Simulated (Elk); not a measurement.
**RbBr under changes of volume**

One of the cells (40.248 Å³/atom); the others are scaled copies at fixed shape and fractional positions:

```xyz
2
Lattice="0.0000 3.4270 3.4270 3.4270 0.0000 3.4270 3.4270 3.4270 0.0000" Properties=species:S:1:pos:R:3 pbc="T T T"
Rb    0.0000    0.0000    0.0000
Br    3.4270    3.4270    3.4270
```

* Program: Elk 11.2.3 (patched build)
* Functional: LDA
* Potentials or basis: APW+lo converged
* rgkmax: 10
* k mesh: 7 × 7 × 7
* Occupations: fermi-dirac, width 0.05 eV
* Spin: no spin polarisation

| volume (Å³/atom) | energy over the lowest point (meV/atom) | gap on the mesh (eV) |
| --- | --- | --- |
| 37.833 | 0.00 | 4.10 |
| 38.638 | 2.67 | 4.05 |
| 39.443 | 6.89 | 4.00 |
| 40.248 | 12.46 | 3.95 |
| 41.053 | 19.21 | 3.90 |
| 41.858 | ? | ? |
| 42.663 | 35.64 | 3.82 |

What does the run at 41.858 Å³/atom give?

Energy over the lowest point 26.96 meV/atom; gap on the mesh 3.86 eV.

Worked out: A Birch-Murnaghan fit of order 3 (a polynomial in V^(-2/3)) to the other rows has its minimum at 37.06 Å³/atom, just outside them, with B0 = V·E''(V) = 18.5 GPa and B' = 5.2. It gives 26.98 meV/atom at 41.858 Å³/atom, against the run's 26.96. A straight line through the other rows of the gap, of slope -2.36 eV per unit of ln V (its deformation potential), gives 3.86 eV, against the run's 3.86.

Energies are extrapolated to zero smearing.

Caveats: an odd mesh through Γ misses points on the zone boundary, where band edges often lie (some runs).

Spin-orbit coupling on Br, Rb is left out.

Run times: 7 timed runs behind this (LDA equation of state; inputs of 2 atoms) took 46 to 52 s of wall time each (median 49 s), on 2 threads of Arm Neoverse V1. Launch command: `OMP_NUM_THREADS=2 elk`. The hosts were shared with other jobs, which can slow a run.
